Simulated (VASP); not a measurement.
# CuPt under changes of volume

One of the cells (13.116 Å³/atom); the others are scaled copies at fixed shape and fractional positions:

```
CELL_PARAMETERS angstrom
1.34058 0.77399 4.21368
-1.34058 0.77399 4.21368
0.00000 -1.54797 4.21368
ATOMIC_POSITIONS crystal
Pt 0.50000 0.50000 0.50000
Cu 0.00000 0.00000 0.00000
```

The cell comes from a database or a generator and needn't be the stable form of this composition.

```yaml
Program: VASP 6.6.1
Functional: LDA
Potentials_or_basis: VASP PAW LDA potentials, release 64 (Pt, Cu)
Cutoff: 520 eV
k_mesh: 10 × 10 × 10
Occupations: fermi-dirac, width 0.05 eV
Spin: no spin polarisation
```

```tsv
volume (Å³/atom)	energy over the lowest point (meV/atom)	pressure (GPa)
12.592	17.81	11.2
12.854	?	?
13.116	0.00	-0.1
13.379	3.79	-4.7
13.641	14.71	-8.7
```

**Question.** What does the run at 12.854 Å³/atom give?

**Answer.** Energy over the lowest point 4.32 meV/atom; pressure 5.2 GPa.

Worked out: A Birch-Murnaghan fit of order 2 (a polynomial in V^(-2/3)) to the other rows has its minimum at 13.12 Å³/atom with B0 = V·E''(V) = 246 GPa at fixed shape and positions, which overstates the stiffness. It gives 4.46 meV/atom at 12.854 Å³/atom, against the run's 4.32, and -dE/dV = 5.3 GPa, against 5.2.

Energies are extrapolated to zero smearing.

Timing: 5 timed runs behind this (LDA equation of state; inputs of 2 atoms) took 93 s to 1.8 min of wall time each (median 98 s), on one MPI rank of AMD EPYC 9R45 (Zen 5). Launch command: `mpirun -np 1 vasp_std > vasp.out`. The hosts were shared, so the times are rough.
